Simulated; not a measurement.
Ta2O5:

```
CELL_PARAMETERS angstrom
3.67700 0.00000 0.00000
0.00000 3.89700 0.00000
0.00000 0.00000 6.21700
ATOMIC_POSITIONS crystal
Ta 0.00000 0.00000 0.00000
Ta 0.50000 0.00000 0.50000
O 0.00000 0.50000 0.00000
O 0.50000 0.00000 0.00000
O 0.50000 0.50000 0.50000
O 0.00000 0.00000 0.68100
O 0.00000 0.00000 0.31900
```

Base run:

```yaml
Program: an electronic-structure code
Functional: r2SCAN
Potentials_or_basis: built-in PAW
Cutoff: "500 eV (not typed: the program's choice for these potentials)"
k_mesh: 7 × 7 × 5
Occupations: fermi-dirac, width 0.05 eV
Spin: no spin polarisation
Hubbard_terms: Ta d U = 8 eV
```

Its results: band gap on the k mesh 1.65 eV, indirect (least direct gap 2.29 eV); pressure 7.6 GPa; largest force 0.877 eV/Å.

Task: The run is repeated on the same cell with these changes: functional from r2SCAN to PBE; cutoff from 500 eV (not typed: the program's choice for these potentials) to 600 eV; hubbard terms from Ta d U = 8 eV to none; hubbard projectors from ortho-atomic (the default) to none. What comes out?

Result: Band gap on the k mesh 0.36 eV, indirect (least direct gap 0.54 eV); pressure 8.6 GPa; largest force 0.848 eV/Å.

Several settings changed at once, so the effect can't be laid on one alone.

Caveats: spin-orbit coupling is left out, which moves the levels of the heavy elements; the k mesh misses the band edges, so the gap on the mesh is wider than the one along the path (some runs); the PAW data sets come from PBE, with cores solved anew for the run's functional, which leaves a small shift of forces and pressure (some runs); odd divisions of the mesh miss points on the zone boundary, where band edges often lie, so the gap on the mesh can be too wide (some runs).

Wall times with 7 atoms in the input: PBE single point, 5 s; r2SCAN+U band structure, 15 s. They ran on 4 threads of Arm Neoverse V2. Launch command: `dft run input.yaml --threads 4 --pin off --max-ram 11264MiB --backend cpu --events-out ev --progress --plain --runs-dir out`. The times give a sense of scale, and aren't a controlled comparison. The hosts were shared, so the times are rough. The program was a development build.
